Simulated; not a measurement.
**CeO2 (fluorite): equation of state and elastic constants**

Aim: the bulk modulus of CeO2 (fluorite) from energies at several volumes around the relaxed one, then the elastic tensor.

Program: an electronic-structure code. Level of theory: DFT PBE, scalar-relativistic, plane waves, PAW. These are calculated values, not measurements.

1 further run of the same task is left out (it didn't finish).

**Measured values to compare with.**

From “Atomistic and experimental study on thermal conductivity of bulk and porous cerium dioxide”, 2019, pmc:6474893, for a bulk crystal of CeO2 at 300 K: bulk modulus 204 GPa.

The results are compared with them further down.

## (1) The starting structure

Symmetry: Fm-3m, No. 225, cubic system. The conventional cell has a = 5.464 Å, b = 5.464 Å, c = 5.464 Å, α = 90.00°, β = 90.00°, γ = 90.00°. Around Ce (site symmetry m-3m) lie 8 O at 2.37 Å. Around O (site symmetry -43m) lie 4 Ce at 2.37 Å.

Coordinates:

```cif
data_structure
_symmetry_space_group_name_H-M 'Fm-3m'
_symmetry_Int_Tables_number 225
_cell_length_a 5.4643
_cell_length_b 5.4643
_cell_length_c 5.4643
_cell_angle_alpha 90.000
_cell_angle_beta 90.000
_cell_angle_gamma 90.000
_cell_volume 163.15
loop_
_atom_site_label
_atom_site_type_symbol
_atom_site_symmetry_multiplicity
_atom_site_Wyckoff_symbol
_atom_site_fract_x
_atom_site_fract_y
_atom_site_fract_z
_atom_site_occupancy
Ce1 Ce 4 a 0.00000 0.00000 0.00000 1
O1 O 8 c 0.25000 0.75000 0.75000 1
```

This cell comes from an earlier session at PBE: 13.596 Å³/atom at 0.00 GPa, on a 12×12×12 mesh.

Volume factors to run: 0.980, 1.020, 0.960, 1.040, 1.070, 1.100, 0.945.

## (2) At 0.980 of the relaxed volume

Input file input.yaml:

```yaml
crystal:
  lattice:
    - [0.0, 2.7137917035, 2.7137917035]
    - [2.7137917035, 0.0, 2.7137917035]
    - [2.7137917035, 2.7137917035, 0.0]
  atoms:
    - { symbol: Ce, position: [0.0, 0.0, 0.0] }
    - { symbol: O, position: [0.25, 0.25, 0.25] }
    - { symbol: O, position: [0.75, 0.75, 0.75] }
basis:
  ecutwfc: 420
  ecutrho_ratio: 4
kpoints:
  mp_grid: { grid: [12, 12, 12] }
hamiltonian:
  xc: pbe
scf:
  occupations: { method: gaussian, width: 0.05 }
output:
  forces: true
  stress: true
  eigenvalues: true
```

On the command line:

```console
$ dft run input.yaml --threads 2 --pin off --max-ram 2662MiB --backend cpu --events-out ev --progress --plain --runs-dir out
```

The program printed, shortened:

```text
Warning: RAYON_NUM_THREADS=2 ignored (pool sized by the plan → 2); use --threads N
band count auto-derived: 22 (N_el = 24.0; filled up to band 12; 16 by the electrons, moments and atoms)
[...]
Pseudopotentials: kind: paw
Pseudopotential: Ce, paw, valence charge 12, recommended cutoff 420 eV (normal), Ce.paw
Pseudopotential: O, paw, valence charge 6, recommended cutoff 420 eV (normal), O.paw
Functional definition: PBE
[...]
Crystal: 3 atoms, lattice volume = 39.972 Å³
Basis set: ecut = 420 eV, 749 PW (Γ), exchange–correlation on 54×54×54 points (8 copies of the dense FFT grid, shifted against one another)
Bands: 22, of which v1, the nominal top of the filled ones, is band 12 counted from 1 (11 counted from 0)
Symmetry: 48 space group operations
Space group: Fm-3m (ITA 225), of the structure as read, at distance tolerance 3.4e-5 Å
k-points: 72 of 1728
[...]
SCF iter   1: F=—  HF=-7715.813528 eV  |F-HF|=—  |Δ(HF+E_count)|=         —  Δρ=4.40e-3  dr2=4.72e-3  ethr=1.77e-3  ⟨swp⟩=5.9  Hψ=7847  notcnv=0
[...]
SCF iter   8: F=-7715.816989 eV  HF=-7715.816989 eV  |F-HF|=1.23e-9  |Δ(HF+E_count)|=   8.70e-9  Δρ=2.18e-6  dr2=1.61e-9  ethr=3.08e-11  ⟨swp⟩=2.1  Hψ=4818  notcnv=0
[...]
SCF converged after 8 iterations
Free energy (F): -7715.816989 eV
[...]
E sigma→0 (E₀):  -7715.816989 eV
Fermi energy:    12.034897 eV
[...]
--- Forces (eV/Å), atoms counted from 1 ---
  atom   1  Ce    -0.00000000     0.00000000     0.00000000
  atom   2  O      0.00000000    -0.00000000    -0.00000000
  atom   3  O     -0.00000000     0.00000000     0.00000000
[...]
--- Stress (GPa, compression-positive) ---
        3.676269       0.000000       0.000000
       -0.000000       3.676269      -0.000000
       -0.000000      -0.000000       3.676269
  P = ⅓ Tr σ = 3.6763 GPa (36.763 kbar)
--- Band table (eV; the first three rows and the last of 72) ---
  k-point 0: bands = ["-21.3764", "-5.2553", "-4.3111", "-3.5996", "-3.5996", "-3.5996", "7.2262", "7.2262", "7.2262", "10.4538", "10.4538", "10.4538", "13.3348", "13.3348", "13.3348", "13.5785", "13.9833", "13.9833", "13.9833", "17.1140", "17.1140", "18.0254"]
[...]
```

Run time: 1.1 s. Hardware: 2 threads of Intel Xeon 6975P-C (Granite Rapids), shared host; peak memory 0.38 GiB.

In short: volume 13.324 Å³/atom, pressure 3.68 GPa, mesh gap 1.96 eV.

## (3) Volume × 1.020

Edit input.yaml of step 2 so:

```diff
@@ -2,5 +2,5 @@
   lattice:
-    - [0.0, 2.7137917035, 2.7137917035]
-    - [2.7137917035, 0.0, 2.7137917035]
-    - [2.7137917035, 2.7137917035, 0.0]
+    - [0.0, 2.750222785, 2.750222785]
+    - [2.750222785, 0.0, 2.750222785]
+    - [2.750222785, 2.750222785, 0.0]
   atoms:
```

On the command line:

```console
$ dft run input.yaml --threads 2 --pin off --max-ram 2662MiB --backend cpu --events-out ev --progress --plain --runs-dir out
```

The program printed:

```text
Warning: RAYON_NUM_THREADS=2 ignored (pool sized by the plan → 2); use --threads N
band count auto-derived: 22 (N_el = 24.0; filled up to band 12; 16 by the electrons, moments and atoms)
Engine: dft, x86_64-unknown-linux-gnu
[... 4 set-up lines as earlier in the session ...]
  parameter kappa = 0.804
  parameter beta = 0.06672455060314922
  exchange = pbe_x(kappa = kappa, mu = beta*pi^2/3)
  correlation = pbe_c(beta = beta)
Crystal: 3 atoms, lattice volume = 41.604 Å³
Basis set: ecut = 420 eV, 869 PW (Γ), exchange–correlation on 54×54×54 points (8 copies of the dense FFT grid, shifted against one another)
Bands: 22, of which v1, the nominal top of the filled ones, is band 12 counted from 1 (11 counted from 0)
[... 1 set-up line as earlier in the session ...]
Space group: Fm-3m (ITA 225), of the structure as read, at distance tolerance 3.5e-5 Å
k-points: 72 of 1728
Non-local potential: Ce, projectors of the file, l = 0: 3, l = 1: 2, l = 2: 2, l = 3: 3
Non-local potential: O, projectors of the file, l = 0: 2, l = 1: 2, l = 2: 1
PAW form: soft (Blöchl's): semilocal exchange-correlation on the pseudo side does not see the compensation charge
PAW one-centre angular grid: Ce, 590 points (default); XC on 64 Gauss nodes
PAW one-centre angular grid: O, 110 points (default); XC on 64 Gauss nodes
Initial density: superposition of atomic densities (neutral atoms: chi_scale 0, normalization atom), corrected by the library's trained network
Initial wavefunctions: pseudopotential atomic-orbital guess
Functional: x = pbe(κ = 0.804, μ = 0.2195149727645171), c = pbe(β = 0.06672455060314922)
SCF iter   1: F=—  HF=-7715.814081 eV  |F-HF|=—  |Δ(HF+E_count)|=         —  Δρ=4.79e-3  dr2=7.12e-3  ethr=1.77e-3  ⟨swp⟩=5.9  Hψ=7922  notcnv=0
preconditioner: auto → none  [insulator: Δε(μ)=1.885 eV  Ē_g=11.593 eV  σ=0.050 eV  W_gap=1.00  n_scr=14 (ndim 8)  ℏωp=27.0 eV  f_vac=0.037  D(μ)=0.00/eV (n_scr^D=0)  ε∞_Penn≈6.4]
SCF iter   2: F=—  HF=-7715.823919 eV  |F-HF|=—  |Δ(HF+E_count)|=   9.84e-3  Δρ=1.28e-2  dr2=7.74e-2  ethr=2.97e-5  ⟨swp⟩=2.1  Hψ=3476  notcnv=0  defer=216
SCF iter   3: F=—  HF=-7715.817784 eV  |F-HF|=—  |Δ(HF+E_count)|=   6.14e-3  Δρ=5.03e-3  dr2=1.17e-2  ethr=2.97e-5  ⟨swp⟩=2.4  Hψ=2780  notcnv=0  defer=216
SCF iter   4: F=—  HF=-7715.817638 eV  |F-HF|=—  |Δ(HF+E_count)|=   1.46e-4  Δρ=1.45e-3  dr2=9.78e-4  ethr=2.97e-5  ⟨swp⟩=2.0  Hψ=1875  notcnv=0  defer=216
SCF iter   5: F=—  HF=-7715.817635 eV  |F-HF|=—  |Δ(HF+E_count)|=   3.12e-6  Δρ=1.84e-4  dr2=1.70e-5  ethr=4.07e-6  ⟨swp⟩=1.0  Hψ=1368  notcnv=0  defer=216
SCF iter   6: F=—  HF=-7715.817579 eV  |F-HF|=—  |Δ(HF+E_count)|=   5.56e-5  Δρ=4.87e-5  dr2=9.51e-7  ethr=7.09e-8  ⟨swp⟩=2.4  Hψ=1984  notcnv=0  defer=216
SCF iter   7: F=-7715.817579 eV  HF=-7715.817579 eV  |F-HF|=1.36e-8  |Δ(HF+E_count)|=   1.47e-7  Δρ=7.59e-6  dr2=2.43e-8  ethr=4.17e-10  ⟨swp⟩=7.6  Hψ=7348  notcnv=0
SCF 1 converged in 7 iterations: F = -7715.817579 eV  dr2 = 2.43e-8
SCF converged after 7 iterations
Free energy (F): -7715.817579 eV
Harris-Foulkes:  -7715.817579 eV  (|F-HF|=1.36e-8)
Internal energy: -7715.817579 eV  (E = F + TS)
E sigma→0 (E₀):  -7715.817579 eV
Fermi energy:    11.335478 eV
--- Per-component energies (eV) ---
  E_band       = 13.391576
  E_kinetic    = 735.750656
  E_local      = -955.539730  (includes V_loc(G=0)·N_el)
  E_nonlocal   = 32.384599
  E_hartree    = 337.580123
  E_xc         = -378.666387
  E_vxc        = -445.987740  (∫ρ·V_xc dr)
  E_paw        = -5786.022373  (= ΣΔE_a)
  E_vpaw       = -28.379569  (= ΣTr[D̂ρ^β])
  E_aug_tail   = 0.004806  (compensation charges beyond the density's cutoff)
  E_ewald      = -1701.309274
  E_smearing   = -0.000000  (= −TS)
  E_closure    = 0.000000  (closes the sum)
  Σ components = -7715.817579   (vs F -7715.817579, Δ=0.00e0)
--- Forces (eV/Å), atoms counted from 1 ---
  atom   1  Ce    -0.00000000     0.00000000     0.00000000
  atom   2  O     -0.00000000    -0.00000000    -0.00000000
  atom   3  O     -0.00000000     0.00000000     0.00000000
  max |Σ_I F_I| component: 9.25e-17 eV/Å
--- Stress (GPa, compression-positive) ---
       -3.293921      -0.000000       0.000000
       -0.000000      -3.293921      -0.000000
        0.000000      -0.000000      -3.293921
  P = ⅓ Tr σ = -3.2939 GPa (-32.939 kbar)
--- Band table (eV; the first three rows and the last of 72) ---
  k-point 0: bands = ["-22.0919", "-5.7979", "-4.8559", "-4.3546", "-4.3546", "-4.3546", "6.8146", "6.8146", "6.8146", "9.8758", "9.8758", "9.8758", "12.5451", "12.5451", "12.5451", "12.7586", "13.1558", "13.1558", "13.1558", "16.3890", "16.3890", "17.1840"]
  k-point 1: bands = ["-22.0810", "-6.0671", "-4.9053", "-4.3687", "-4.3687", "-4.0733", "6.8765", "6.8765", "6.9794", "9.8104", "9.8503", "9.8503", "12.5400", "12.5400", "12.5457", "12.7675", "13.0930", "13.1142", "13.1142", "16.4829", "16.4829", "17.4026"]
  k-point 2: bands = ["-22.0510", "-6.5656", "-5.0564", "-4.4068", "-4.4068", "-3.5165", "7.0434", "7.0434", "7.4235", "9.6509", "9.7848", "9.7848", "12.5216", "12.5216", "12.5473", "12.7910", "12.9415", "13.0312", "13.0312", "16.7017", "16.7017", "17.9176"]
  k-point 71: bands = ["-21.8682", "-7.3193", "-7.3193", "-4.8782", "-2.6385", "-2.6385", "7.6370", "8.2152", "9.4000", "9.4000", "9.7721", "9.8335", "12.3197", "12.4209", "12.4209", "12.6465", "12.6465", "12.6757", "13.3801", "16.6031", "17.7925", "19.1059"]
```

Run time: 0.99 s. Hardware: 2 threads of Intel Xeon 6975P-C (Granite Rapids), shared host; peak memory 0.38 GiB.

Result: volume 13.868 Å³/atom, pressure -3.29 GPa, gap on the mesh 1.84 eV.

## (4) Volume × 0.960

Edit input.yaml of step 3 so:

```diff
@@ -2,5 +2,5 @@
   lattice:
-    - [0.0, 2.750222785, 2.750222785]
-    - [2.750222785, 0.0, 2.750222785]
-    - [2.750222785, 2.750222785, 0.0]
+    - [0.0, 2.6952035058, 2.6952035058]
+    - [2.6952035058, 0.0, 2.6952035058]
+    - [2.6952035058, 2.6952035058, 0.0]
   atoms:
```

On the command line:

```console
$ dft run input.yaml --threads 2 --pin off --max-ram 2662MiB --backend cpu --events-out ev --progress --plain --runs-dir out
```

The program printed, shortened:

```text
Warning: RAYON_NUM_THREADS=2 ignored (pool sized by the plan → 2); use --threads N
band count auto-derived: 22 (N_el = 24.0; filled up to band 12; 16 by the electrons, moments and atoms)
[...]
[... 4 set-up lines as earlier in the session ...]
[...]
Crystal: 3 atoms, lattice volume = 39.157 Å³
Basis set: ecut = 420 eV, 749 PW (Γ), exchange–correlation on 54×54×54 points (8 copies of the dense FFT grid, shifted against one another)
Bands: 22, of which v1, the nominal top of the filled ones, is band 12 counted from 1 (11 counted from 0)
[... 2 set-up lines as earlier in the session ...]
k-points: 72 of 1728
[...]
SCF iter   1: F=—  HF=-7715.784779 eV  |F-HF|=—  |Δ(HF+E_count)|=         —  Δρ=4.36e-3  dr2=4.33e-3  ethr=1.77e-3  ⟨swp⟩=6.0  Hψ=7951  notcnv=0
[...]
SCF iter   7: F=-7715.787932 eV  HF=-7715.787932 eV  |F-HF|=1.66e-8  |Δ(HF+E_count)|=   3.41e-7  Δρ=4.29e-6  dr2=5.91e-9  ethr=4.17e-10  ⟨swp⟩=7.8  Hψ=7307  notcnv=0
[...]
SCF converged after 7 iterations
Free energy (F): -7715.787932 eV
[...]
E sigma→0 (E₀):  -7715.787932 eV
Fermi energy:    12.406952 eV
[...]
--- Forces (eV/Å), atoms counted from 1 ---
  atom   1  Ce    -0.00000000     0.00000000     0.00000000
  atom   2  O      0.00000000    -0.00000000    -0.00000000
  atom   3  O      0.00000000    -0.00000000    -0.00000000
[...]
--- Stress (GPa, compression-positive) ---
        7.777187       0.000000       0.000000
        0.000000       7.777187       0.000000
        0.000000       0.000000       7.777187
  P = ⅓ Tr σ = 7.7772 GPa (77.772 kbar)
--- Band table (eV; the first three rows and the last of 72) ---
[... band rows left out ...]
[...]
```

Run time: 1 s. Hardware: 2 threads of Intel Xeon 6975P-C (Granite Rapids), shared host; peak memory 0.38 GiB.

Read off: volume 13.052 Å³/atom, pressure 7.78 GPa, gap on the mesh 2.02 eV.

## (5) Scaling the volume by 1.040

Edit input.yaml of step 4 so:

```diff
@@ -2,5 +2,5 @@
   lattice:
-    - [0.0, 2.6952035058, 2.6952035058]
-    - [2.6952035058, 0.0, 2.6952035058]
-    - [2.6952035058, 2.6952035058, 0.0]
+    - [0.0, 2.7680818749, 2.7680818749]
+    - [2.7680818749, 0.0, 2.7680818749]
+    - [2.7680818749, 2.7680818749, 0.0]
   atoms:
@@ -22 +22,5 @@
   eigenvalues: true
+  write_density: true
+  write_potential: true
+  elf: true
+  volumetric_format: npy
```

On the command line:

```console
$ dft run input.yaml --threads 2 --pin off --max-ram 2662MiB --backend cpu --events-out ev --progress --plain --runs-dir out
```

The program printed, shortened:

```text
Warning: RAYON_NUM_THREADS=2 ignored (pool sized by the plan → 2); use --threads N
band count auto-derived: 22 (N_el = 24.0; filled up to band 12; 16 by the electrons, moments and atoms)
[...]
[... 4 set-up lines as earlier in the session ...]
[...]
Crystal: 3 atoms, lattice volume = 42.420 Å³
Basis set: ecut = 420 eV, 869 PW (Γ), exchange–correlation on 54×54×54 points (8 copies of the dense FFT grid, shifted against one another)
Bands: 22, of which v1, the nominal top of the filled ones, is band 12 counted from 1 (11 counted from 0)
[... 2 set-up lines as earlier in the session ...]
k-points: 72 of 1728
[...]
SCF iter   1: F=—  HF=-7715.789996 eV  |F-HF|=—  |Δ(HF+E_count)|=         —  Δρ=5.15e-3  dr2=9.41e-3  ethr=1.77e-3  ⟨swp⟩=5.7  Hψ=8105  notcnv=0
[...]
SCF iter   7: F=-7715.793186 eV  HF=-7715.793186 eV  |F-HF|=2.27e-8  |Δ(HF+E_count)|=   6.84e-8  Δρ=9.21e-6  dr2=3.86e-8  ethr=4.17e-10  ⟨swp⟩=11.0  Hψ=10056  notcnv=0
[...]
SCF converged after 7 iterations
Free energy (F): -7715.793186 eV
[...]
E sigma→0 (E₀):  -7715.793186 eV
Fermi energy:    11.006425 eV
[...]
--- Forces (eV/Å), atoms counted from 1 ---
  atom   1  Ce    -0.00000000     0.00000000     0.00000000
  atom   2  O      0.00000000    -0.00000000     0.00000000
  atom   3  O     -0.00000000     0.00000000     0.00000000
[...]
--- Stress (GPa, compression-positive) ---
       -6.246322       0.000000       0.000000
       -0.000000      -6.246322      -0.000000
       -0.000000       0.000000      -6.246322
  P = ⅓ Tr σ = -6.2463 GPa (-62.463 kbar)
--- Band table (eV; the first three rows and the last of 72) ---
[... band rows left out ...]
[...]
```

It took 1.3 s on 2 threads of Intel Xeon 6975P-C (Granite Rapids), shared host; peak memory 0.4 GiB.

Read off: volume 14.140 Å³/atom, pressure -6.25 GPa, gap on the mesh 1.78 eV.

Axes a, b and c in the maps are those of this run's conventional cell (a, b, c = 5.536, 5.536, 5.536 Å).

Density in a lattice plane of the grid's cell (edges 5.54 and 5.54 Å, at 0.250 of the third edge), which holds O.

Values in e/Å³, 12 rows by 12 columns:
```
0.12 0.16 0.32 0.49 0.32 0.16 0.12 0.16 0.32 0.49 0.32 0.16
0.12 0.32 1.61 3.64 1.61 0.32 0.12 0.32 1.61 3.64 1.61 0.32
0.13 0.49 3.64 7.65 3.64 0.49 0.13 0.49 3.64 7.65 3.64 0.49
0.12 0.32 1.61 3.64 1.61 0.32 0.12 0.32 1.61 3.64 1.61 0.32
0.12 0.16 0.32 0.49 0.32 0.16 0.12 0.16 0.32 0.49 0.32 0.16
0.13 0.12 0.12 0.13 0.12 0.12 0.13 0.12 0.12 0.13 0.12 0.12
0.12 0.16 0.32 0.49 0.32 0.16 0.12 0.16 0.32 0.49 0.32 0.16
0.12 0.32 1.61 3.64 1.61 0.32 0.12 0.32 1.61 3.64 1.61 0.32
0.13 0.49 3.64 7.65 3.64 0.49 0.13 0.49 3.64 7.65 3.64 0.49
0.12 0.32 1.61 3.64 1.61 0.32 0.12 0.32 1.61 3.64 1.61 0.32
0.12 0.16 0.32 0.49 0.32 0.16 0.12 0.16 0.32 0.49 0.32 0.16
0.13 0.12 0.12 0.13 0.12 0.12 0.13 0.12 0.12 0.13 0.12 0.12
```
Columns run along the first of these edges and rows up along the second, over one cell in 12 and 12 even steps from the bottom left corner. Atoms in the plane (fractional): O at (0.25, 0.25), O at (0.75, 0.75), O at (0.25, 0.75), O at (0.75, 0.25).

ELF in the same plane.

Values, 12 rows by 12 columns:
```
0.06 0.11 0.41 0.59 0.41 0.11 0.06 0.11 0.41 0.59 0.41 0.11
0.05 0.41 0.80 0.76 0.80 0.41 0.05 0.41 0.80 0.76 0.80 0.41
0.07 0.59 0.76 0.24 0.76 0.59 0.07 0.59 0.76 0.24 0.76 0.59
0.05 0.41 0.80 0.76 0.80 0.41 0.05 0.41 0.80 0.76 0.80 0.41
0.06 0.11 0.41 0.59 0.41 0.11 0.06 0.11 0.41 0.59 0.41 0.11
0.11 0.06 0.05 0.07 0.05 0.06 0.11 0.06 0.05 0.07 0.05 0.06
0.06 0.11 0.41 0.59 0.41 0.11 0.06 0.11 0.41 0.59 0.41 0.11
0.05 0.41 0.80 0.76 0.80 0.41 0.05 0.41 0.80 0.76 0.80 0.41
0.07 0.59 0.76 0.24 0.76 0.59 0.07 0.59 0.76 0.24 0.76 0.59
0.05 0.41 0.80 0.76 0.80 0.41 0.05 0.41 0.80 0.76 0.80 0.41
0.06 0.11 0.41 0.59 0.41 0.11 0.06 0.11 0.41 0.59 0.41 0.11
0.11 0.06 0.05 0.07 0.05 0.06 0.11 0.06 0.05 0.07 0.05 0.06
```
Columns run along the first of these edges and rows up along the second, over one cell in 12 and 12 even steps from the bottom left corner. Atoms in the plane (fractional): O at (0.25, 0.25), O at (0.75, 0.75), O at (0.25, 0.75), O at (0.75, 0.25).

Both are smooth fields of the valence electrons: close to the nuclei they are not physical.

The highest ELF values outside the cores: 0.83 in the shell around O, 0.6 Å from O.

ELF in the plane through atom 1 (Ce) and two of its nearest O neighbours, 7.2 Å on a side, that atom in the middle and its first bond to the right.

Values, 10 rows by 13 columns:
```
0.35 0.17 0.04 0.03 0.20 0.12 0.16 0.62 0.62 0.10 0.38 0.78 0.60
0.85 0.87 0.78 0.21 0.80 0.82 0.57 0.07 0.03 0.01 0.03 0.33 0.77
0.77 0.40 0.85 0.29 0.79 0.64 0.74 0.14 0.01 0.01 0.05 0.57 0.79
0.51 0.48 0.21 0.08 0.22 0.30 0.31 0.17 0.03 0.24 0.32 0.08 0.27
0.24 0.79 0.72 0.78 0.21 0.86 0.54 0.89 0.20 0.79 0.71 0.79 0.23
0.23 0.79 0.71 0.79 0.20 0.89 0.54 0.86 0.21 0.78 0.72 0.79 0.24
0.27 0.08 0.32 0.24 0.03 0.17 0.31 0.30 0.22 0.08 0.21 0.48 0.51
0.79 0.57 0.05 0.01 0.01 0.14 0.74 0.64 0.79 0.29 0.85 0.40 0.77
0.77 0.33 0.03 0.01 0.03 0.07 0.57 0.82 0.80 0.21 0.78 0.87 0.85
0.60 0.78 0.38 0.10 0.62 0.62 0.16 0.12 0.20 0.03 0.04 0.17 0.35
```
Atoms in the plane (Å from the middle): O (0.8, -2.3), O (-2.4, 0.0), Ce (3.2, -2.3), O (2.4, 0.0), Ce (0.0, 0.0), O (-0.8, 2.3), Ce (-3.2, 2.3).

## (6) Volume × 1.070

Edit input.yaml of step 5 so:

```diff
@@ -2,5 +2,5 @@
   lattice:
-    - [0.0, 2.7680818749, 2.7680818749]
-    - [2.7680818749, 0.0, 2.7680818749]
-    - [2.7680818749, 2.7680818749, 0.0]
+    - [0.0, 2.7944461462, 2.7944461462]
+    - [2.7944461462, 0.0, 2.7944461462]
+    - [2.7944461462, 2.7944461462, 0.0]
   atoms:
@@ -22,5 +22 @@
   eigenvalues: true
-  write_density: true
-  write_potential: true
-  elf: true
-  volumetric_format: npy
```

On the command line:

```console
$ dft run input.yaml --threads 2 --pin off --max-ram 2662MiB --backend cpu --events-out ev --progress --plain --runs-dir out
```

The program printed, shortened:

```text
Warning: RAYON_NUM_THREADS=2 ignored (pool sized by the plan → 2); use --threads N
band count auto-derived: 22 (N_el = 24.0; filled up to band 12; 16 by the electrons, moments and atoms)
[...]
[... 4 set-up lines as earlier in the session ...]
[...]
Crystal: 3 atoms, lattice volume = 43.643 Å³
Basis set: ecut = 420 eV, 869 PW (Γ), exchange–correlation on 54×54×54 points (8 copies of the dense FFT grid, shifted against one another)
Bands: 22, of which v1, the nominal top of the filled ones, is band 12 counted from 1 (11 counted from 0)
[... 2 set-up lines as earlier in the session ...]
k-points: 72 of 1728
[...]
SCF iter   1: F=—  HF=-7715.727293 eV  |F-HF|=—  |Δ(HF+E_count)|=         —  Δρ=5.92e-3  dr2=1.47e-2  ethr=1.77e-3  ⟨swp⟩=5.7  Hψ=8012  notcnv=0
[...]
SCF iter   7: F=-7715.730301 eV  HF=-7715.730302 eV  |F-HF|=2.95e-8  |Δ(HF+E_count)|=   2.28e-7  Δρ=1.03e-5  dr2=5.33e-8  ethr=4.17e-10  ⟨swp⟩=8.4  Hψ=7281  notcnv=0
[...]
SCF converged after 7 iterations
Free energy (F): -7715.730301 eV
[...]
E sigma→0 (E₀):  -7715.730301 eV
Fermi energy:    10.536924 eV
[...]
--- Forces (eV/Å), atoms counted from 1 ---
  atom   1  Ce    -0.00000000     0.00000000     0.00000000
  atom   2  O      0.00000000    -0.00000000     0.00000000
  atom   3  O      0.00000000    -0.00000000     0.00000000
[...]
--- Stress (GPa, compression-positive) ---
      -10.110714       0.000000      -0.000000
       -0.000000     -10.110714       0.000000
       -0.000000      -0.000000     -10.110714
  P = ⅓ Tr σ = -10.1107 GPa (-101.107 kbar)
--- Band table (eV; the first three rows and the last of 72) ---
[... band rows left out ...]
[...]
```

It took 0.98 s on 2 threads of Intel Xeon 6975P-C (Granite Rapids), shared host; peak memory 0.38 GiB.

In short: volume 14.548 Å³/atom, pressure -10.11 GPa, gap on the mesh 1.70 eV.

(Part 1 of 2 ends here.)
